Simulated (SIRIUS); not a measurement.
# Ti3AlN (Pm-3m) in SIRIUS: further runs

Runs on Ti3AlN. Level: PBE. Tasks: single point.

Everything below comes from runs of SIRIUS 7.10.0. Logs are shortened: lines on timing, memory, paths and dates and some standing lists are left out, and cuts for length are marked. The log counts tension as positive stress, the text compression.

## (1) The structure

The structure is cubic, space group Pm-3m (No. 221). The conventional cell has a = 4.117 Å, b = 4.117 Å, c = 4.117 Å, α = 90.00°, β = 90.00°, γ = 90.00°. Around Ti (site symmetry 4/mmm) lie 2 N at 2.06 Å. Around Al (site symmetry m-3m) lie 12 Ti at 2.91 Å. Around N (site symmetry m-3m) lie 6 Ti at 2.06 Å.

The cell comes from a database or a generator and needn't be the stable form of this composition.

## (2) Single point, PBE

sirius.json

```json
{
  "control": {
    "processing_unit": "cpu",
    "verbosity": 2,
    "num_bands_to_print": 32,
    "print_forces": true,
    "print_stress": true
  },
  "parameters": {
    "electronic_structure_method": "pseudopotential",
    "xc_functionals": ["XC_GGA_X_PBE", "XC_GGA_C_PBE"],
    "gk_cutoff": 9.2,
    "pw_cutoff": 18.4,
    "ngridk": [5, 5, 5],
    "shiftk": [0, 0, 0],
    "smearing": "fermi_dirac",
    "smearing_width": 0.0018374661,
    "num_bands": 32,
    "num_mag_dims": 0,
    "num_dft_iter": 100,
    "energy_tol": 1e-08,
    "density_tol": 1e-06
  },
  "iterative_solver": {
    "type": "davidson",
    "min_tolerance": 1e-09,
    "tolerance_scale": [0.1, 0.25]
  },
  "mixer": {
    "type": "anderson",
    "beta": 0.7,
    "max_history": 8
  },
  "settings": {
    "tol_ne": 1e-10,
    "pseudo_grid_cutoff": 6.5
  },
  "unit_cell": {
    "lattice_vectors": [
      [7.780018681596, 0.0, 0.0],
      [0.0, 7.780018681596, 0.0],
      [0.0, 0.0, 7.780018681596]
    ],
    "atom_coordinate_units": "lattice",
    "atom_types": ["Ti", "Al", "N"],
    "atom_files": {
      "Ti": "Ti.json",
      "Al": "Al.json",
      "N": "N.json"
    },
    "atoms": {
      "Ti": [
        [0.0, 0.5, 0.5],
        [0.5, 0.5, 0.0],
        [0.5, 0.0, 0.5]
      ],
      "Al": [
        [0.0, 0.0, 0.0]
      ],
      "N": [
        [0.5, 0.5, 0.5]
      ]
    }
  }
}
```

Potentials or basis: PseudoDojo 0.4.1 PBE standard (scalar relativistic).

The run is started by

```
$ upf_to_json Ti.upf
$ upf_to_json Al.upf
$ upf_to_json N.upf
$ OMP_NUM_THREADS=1 sirius.scf --input=sirius.json --output=out.json --task=0
```

Standard output:

```text
[info] SIRIUS version : 7.10.0
[info] number of MPI ranks           : 1
[info] MPI grid                      : 1 1
[info] maximum number of OMP threads : 1
[fft] FFT context for density and potential
[fft] =====================================
[fft]   comm size                             : 1
[fft]   plane wave cutoff                     : 18.4
[fft]   grid size                             : 48 48 48   total : 110592
[fft]   grid limits                           : -23 24   -23 24   -23 24
[fft]   number of G-vectors within the cutoff : 24755
[fft]   local number of G-vectors             : 24755
[fft]   number of G-shells                    : 1294
[fft] FFT context for coarse grid
[fft] =====================================
[fft]   comm size                             : 1
[fft]   plane wave cutoff                     : 18.4
[fft]   grid size                             : 48 48 48   total : 110592
[fft]   grid limits                           : -23 24   -23 24   -23 24
[fft]   number of G-vectors within the cutoff : 24755
[fft]   local number of G-vectors             : 24755
[fft]   number of G-shells                    : 1294
[unit cell] lattice vectors
[unit cell]   a1 :       7.7800186816      0.0000000000      0.0000000000
[unit cell]   a2 :       0.0000000000      7.7800186816      0.0000000000
[unit cell]   a3 :       0.0000000000      0.0000000000      7.7800186816
[unit cell] reciprocal lattice vectors
[unit cell]   b1 :       0.8076054267      0.0000000000      0.0000000000
[unit cell]   b2 :       0.0000000000      0.8076054267      0.0000000000
[unit cell]   b3 :       0.0000000000      0.0000000000      0.8076054267
[unit cell] unit cell volume :       470.91434431 [a.u.^3]
[unit cell] 1/sqrt(omega)    :         0.04608176
[unit cell] MT volume        :         0.00000000 ( 0.00%)
[unit cell] IT volume        :       470.91434431 (100.00%)
[unit cell] number of atom types : 3
[unit cell] type id : 0 symbol : Ti mt_radius :  15.850000 num_atoms : 3
[unit cell] type id : 1 symbol : Al mt_radius :  18.750000 num_atoms : 1
[unit cell] type id : 2 symbol :  N mt_radius :  10.570000 num_atoms : 1
[unit cell] total number of atoms : 5
[unit cell] number of symmetry classes : 3
[unit cell] number of PAW atoms : 0
[unit cell] atom id  type id  class id             position                      vector_field
[... 427 lines left out ...]
[find] Energy
[find] --------------------------------------------------------------------------------
[find] valence_eval_sum               :     -16.59870192
[find] <rho|V^{XC}>                   :     -33.89471290
[find] <rho|E^{XC}>                   :     -30.45594190
[find] <mag|B^{XC}>                   :       0.00000000
[find] <rho|V^{H}>                    :      97.20483130
[find] one-electron contribution      :     -79.90882031 (Ha),    -159.81764063 (Ry)
[find] hartree contribution           :      48.60241565
[find] xc contribution                :     -30.45594190
[find] ewald contribution             :    -129.17048600
[find] PAW contribution               :       0.00000000
[find] smearing (-TS)                 :      -0.00120008
[find] SCF correction                 :      -0.00008525
[find] Total energy                   :    -190.93291781 (Ha),    -381.86583563 (Ry)
[find] Free energy (E-TS)             :    -190.93411789 (Ha),    -381.86823578 (Ry)
[find] band gap (eV)                  :       0.11718468
[find] Efermi                         :       0.48472999
[ground_state] === stress tensor components [kbar] ===
[ground_state] === stress_kin ===
[ground_state] -32756.700115    0.000000    0.000000
[ground_state]     0.000000-32756.700115   -0.000000
[ground_state]     0.000000   -0.000000-32756.700115
[ground_state] === stress_har ===
[ground_state] -10121.672632    0.000000    0.000000
[ground_state]     0.000000-10121.672632   -0.000000
[ground_state]     0.000000   -0.000000-10121.672632
[ground_state] === stress_ewald ===
[ground_state] 26900.337267    0.000000    0.000000
[ground_state]     0.00000026900.337267   -0.000000
[ground_state]     0.000000   -0.00000026900.337267
[ground_state] === stress_vloc ===
[ground_state] 12746.343578    0.000000    0.000000
[ground_state]     0.00000012746.343578   -0.000000
[ground_state]     0.000000   -0.00000012746.343578
[ground_state] === stress_xc ===
[ground_state]  2369.040689    0.000000    0.000000
[ground_state]     0.000000 2369.040689    0.000000
[ground_state]     0.000000    0.000000 2369.040689
[ground_state] === stress_core ===
[ground_state]  3372.198821    0.000000    0.000000
[ground_state]     0.000000 3372.198821    0.000000
[ground_state]     0.000000    0.000000 3372.198821
[ground_state] === stress_nonloc ===
[ground_state] -2520.721700    0.000000    0.000000
[ground_state]     0.000000-2520.721700   -0.000000
[ground_state]     0.000000   -0.000000-2520.721700
[ground_state] === stress_us_nl ===
[ground_state] -2520.721700    0.000000    0.000000
[ground_state]     0.000000-2520.721700   -0.000000
[ground_state]     0.000000   -0.000000-2520.721700
[ground_state] === stress_total ===
[ground_state]   -11.174093    0.000000    0.000000
[ground_state]     0.000000  -11.174093   -0.000000
[ground_state]     0.000000   -0.000000  -11.174093
[ground_state] ==== total Forces in Ha/bohr =====
[ground_state] atom:    0, force:       0.0000000      0.0000000      0.0000000
[ground_state] atom:    1, force:       0.0000000      0.0000000      0.0000000
[ground_state] atom:    2, force:       0.0000000      0.0000000      0.0000000
[ground_state] atom:    3, force:       0.0000000      0.0000000      0.0000000
[ground_state] atom:    4, force:       0.0000000      0.0000000      0.0000000
[ground_state] ==== ultrasoft contribution from Qij =====
[ground_state] atom:    0, force:       0.0000000      0.0000000      0.0000000
[ground_state] atom:    1, force:       0.0000000      0.0000000      0.0000000
[ground_state] atom:    2, force:       0.0000000      0.0000000      0.0000000
[ground_state] atom:    3, force:       0.0000000      0.0000000      0.0000000
[ground_state] atom:    4, force:       0.0000000      0.0000000      0.0000000
[ground_state] ==== non-local contribution from Beta-projector =====
[ground_state] atom:    0, force:       0.0000000      0.0000000      0.0000000
[ground_state] atom:    1, force:       0.0000000      0.0000000      0.0000000
[ground_state] atom:    2, force:       0.0000000      0.0000000      0.0000000
[ground_state] atom:    3, force:       0.0000000      0.0000000      0.0000000
[ground_state] atom:    4, force:       0.0000000      0.0000000      0.0000000
[ground_state] ==== contribution from local potential =====
[ground_state] atom:    0, force:       0.0000000      0.0000000      0.0000000
[ground_state] atom:    1, force:       0.0000000      0.0000000      0.0000000
[ground_state] atom:    2, force:       0.0000000      0.0000000      0.0000000
[ground_state] atom:    3, force:       0.0000000      0.0000000      0.0000000
[ground_state] atom:    4, force:       0.0000000      0.0000000      0.0000000
[ground_state] ==== contribution from core density =====
[ground_state] atom:    0, force:       0.0000000      0.0000000      0.0000000
[ground_state] atom:    1, force:       0.0000000      0.0000000      0.0000000
[ground_state] atom:    2, force:       0.0000000      0.0000000      0.0000000
[ground_state] atom:    3, force:       0.0000000      0.0000000      0.0000000
[ground_state] atom:    4, force:       0.0000000      0.0000000      0.0000000
[ground_state] ==== Ewald forces from ions =====
[ground_state] atom:    0, force:       0.0000000      0.0000000      0.0000000
[ground_state] atom:    1, force:       0.0000000      0.0000000      0.0000000
[ground_state] atom:    2, force:       0.0000000      0.0000000      0.0000000
[ground_state] atom:    3, force:       0.0000000      0.0000000      0.0000000
[ground_state] atom:    4, force:       0.0000000      0.0000000      0.0000000
[~DFT_ground_state] local op. applied: 12938
[~DFT_ground_state] evp. work count: 1722.62
[~DFT_ground_state] number of iterative solver steps: 662
```

It took 71 s on 1 thread of Arm Neoverse V2, shared host; peak memory 0.36 GiB.

What came out:

| Quantity | Value |
| --- | --- |
| Free energy | -5195.5820 eV |
| Pressure | 1.1 GPa |
| Band gap on the k mesh | 0.12 eV, indirect (least direct gap 0.14 eV) |

Levels at points of the mesh, in eV from the valence-band top:
| k point | band 19 | band 20 | band 21 | band 22 | band 23 | band 24 | band 25 | band 26 |
| --- | --- | --- | --- | --- | --- | --- | --- | --- |
| (0.00, 0.00, 0.00) | -1.95 | -1.66 | -1.66 | -1.66 | 1.37 | 1.37 | 1.37 | 1.71 |

Caveat: an odd mesh through Γ misses points on the zone boundary, where band edges often lie.

## (3) Single point, PBE

sirius.json is that of step 2.

Potentials or basis: PseudoDojo 0.4 PBE stringent (scalar relativistic).

The run is started by

```
$ upf_to_json Ti.upf
$ upf_to_json Al.upf
$ upf_to_json N.upf
$ OMP_NUM_THREADS=1 sirius.scf --input=sirius.json --output=out.json --task=0
```

Wall time 72 s (1 thread of Arm Neoverse V2, shared host); peak memory 0.37 GiB.

The run converged. Its results:

* Free energy: -5195.5820 eV
* Pressure: 1.1 GPa
* Band gap on the k mesh: 0.12 eV, indirect (least direct gap 0.14 eV)

Levels at points of the mesh, in eV from the valence-band top:
```tsv
k point	band 18	band 19	band 20	band 21	band 22	band 23	band 24	band 25	band 26	band 27
(0.00, 0.00, 0.00)	-1.95	-1.95	-1.66	-1.66	-1.66	1.37	1.37	1.37	1.71	1.71
```

Caveat: an odd mesh through Γ misses points on the zone boundary, where band edges often lie.

## (4) Single point, PBE

Edit sirius.json of step 3 so:

```diff
@@ -11,4 +11,4 @@
     "xc_functionals": ["XC_GGA_X_PBE", "XC_GGA_C_PBE"],
-    "gk_cutoff": 9.2,
-    "pw_cutoff": 18.4,
+    "gk_cutoff": 7.1,
+    "pw_cutoff": 20.1,
     "ngridk": [5, 5, 5],
@@ -34,4 +34,3 @@
   "settings": {
-    "tol_ne": 1e-10,
-    "pseudo_grid_cutoff": 6.5
+    "tol_ne": 1e-10
   },
@@ -39,6 +38,7 @@
     "lattice_vectors": [
-      [7.780018681596, 0.0, 0.0],
-      [0.0, 7.780018681596, 0.0],
-      [0.0, 0.0, 7.780018681596]
+      [1.0, 0.0, 0.0],
+      [0.0, 1.0, 0.0],
+      [0.0, 0.0, 1.0]
     ],
+    "lattice_vectors_scale": 7.7800186816,
     "atom_coordinate_units": "lattice",
```

Potentials or basis: JTH 2.0 PBE (PAW).

The run is started by

```
$ upf_to_json Ti.GGA_PBE-JTH.UPF
$ upf_to_json Al.GGA_PBE-JTH.UPF
$ upf_to_json N.GGA_PBE-JTH.UPF
$ OMP_NUM_THREADS=1 sirius.scf --input=sirius.json --output=out.json --task=0
```

Wall time 67 s (1 thread of Arm Neoverse V2, shared host); peak memory 0.51 GiB.

Results (log left out):

```
Free energy            : -8424.3111 eV
Pressure               : 1.6 GPa
Band gap on the k mesh : 0.12 eV, indirect (least direct gap 0.14 eV)
```

Levels at points of the mesh, in eV from the valence-band top:
```
           k point  band 19  band 20  band 21  band 22  band 23  band 24  band 25  band 26
(0.00, 0.00, 0.00)    -1.95    -1.67    -1.67    -1.67     1.37     1.37     1.37     1.72
```

Caveat: an odd mesh through Γ misses points on the zone boundary, where band edges often lie.

## (5) Single point, PBE

Edit sirius.json of step 4 so:

```diff
@@ -11,4 +11,4 @@
     "xc_functionals": ["XC_GGA_X_PBE", "XC_GGA_C_PBE"],
-    "gk_cutoff": 7.1,
-    "pw_cutoff": 20.1,
+    "gk_cutoff": 9.2,
+    "pw_cutoff": 18.4,
     "ngridk": [5, 5, 5],
@@ -34,3 +34,4 @@
   "settings": {
-    "tol_ne": 1e-10
+    "tol_ne": 1e-10,
+    "pseudo_grid_cutoff": 6.5
   },
@@ -38,7 +39,6 @@
     "lattice_vectors": [
-      [1.0, 0.0, 0.0],
-      [0.0, 1.0, 0.0],
-      [0.0, 0.0, 1.0]
+      [7.780018681596, 0.0, 0.0],
+      [0.0, 7.780018681596, 0.0],
+      [0.0, 0.0, 7.780018681596]
     ],
-    "lattice_vectors_scale": 7.7800186816,
     "atom_coordinate_units": "lattice",
```

Potentials or basis: PseudoDojo 0.5 PBE stringent (scalar relativistic).

The run is started by

```
$ upf_to_json Ti.upf
$ upf_to_json Al.upf
$ upf_to_json N.upf
$ OMP_NUM_THREADS=1 sirius.scf --input=sirius.json --output=out.json --task=0
```

It took 70 s on 1 thread of Arm Neoverse V2, shared host; peak memory 0.37 GiB.

It converged, with:

```
Free energy            : -5195.5820 eV
Pressure               : 1.1 GPa
Band gap on the k mesh : 0.12 eV, indirect (least direct gap 0.14 eV)
```

Levels at points of the mesh, in eV from the valence-band top:
```tsv
k point	band 18	band 19	band 20	band 21	band 22	band 23	band 24	band 25	band 26	band 27
(0.00, 0.00, 0.00)	-1.95	-1.95	-1.66	-1.66	-1.66	1.37	1.37	1.37	1.71	1.71
```

Caveat: an odd mesh through Γ misses points on the zone boundary, where band edges often lie.

## (6) Single point, PBE

sirius.json is that of step 5.

Potentials or basis: SPMS 1.0 PBE (norm-conserving).

The run is started by

```
$ upf_to_json 22_Ti_12_2.0_2.8_pbe_n_v1.0.upf
$ upf_to_json 13_Al_3_1.9_1.9_pbe_n_v1.0.upf
$ upf_to_json 07_N_5_1.2_1.4_pbe_n_v1.0.upf
$ OMP_NUM_THREADS=1 sirius.scf --input=sirius.json --output=out.json --task=0
```

It took 61 s on 1 thread of Arm Neoverse V2, shared host; peak memory 0.36 GiB.

Results (log left out):

* Free energy: -5138.8171 eV
* Pressure: 1.2 GPa
* Band gap on the k mesh: 0.12 eV, indirect (least direct gap 0.14 eV)

Levels at points of the mesh, in eV from the valence-band top:
```
           k point  band 18  band 19  band 20  band 21  band 22  band 23  band 24  band 25  band 26  band 27
(0.00, 0.00, 0.00)    -1.95    -1.95    -1.66    -1.66    -1.66     1.37     1.37     1.37     1.71     1.71
```

Caveat: an odd mesh through Γ misses points on the zone boundary, where band edges often lie.

## (7) Summary

| potentials or basis | cutoff (eV) | radial cutoff for the potentials' integrals | gap on the mesh (eV) | pressure (GPa) |
| --- | --- | --- | --- | --- |
| PseudoDojo 0.4.1 PBE standard (scalar relativistic) | 1152 | 6.5 bohr | 0.12 | 1.1 |
| PseudoDojo 0.4 PBE stringent (scalar relativistic) | 1152 | 6.5 bohr | 0.12 | 1.1 |
| JTH 2.0 PBE (PAW) | 686 | - | 0.12 | 1.6 |
| PseudoDojo 0.5 PBE stringent (scalar relativistic) | 1152 | 6.5 bohr | 0.12 | 1.1 |
| SPMS 1.0 PBE (norm-conserving) | 1152 | 6.5 bohr | 0.12 | 1.2 |

Alike in all rows: task single point; level PBE; no spin polarisation; cell as given; k mesh 5 × 5 × 5; smearing fermi-dirac 0.05 eV.

Caveats: an odd mesh through Γ misses points on the zone boundary, where band edges often lie.

Total energies depend on the potentials used, so only differences within one code and one set of settings carry meaning.
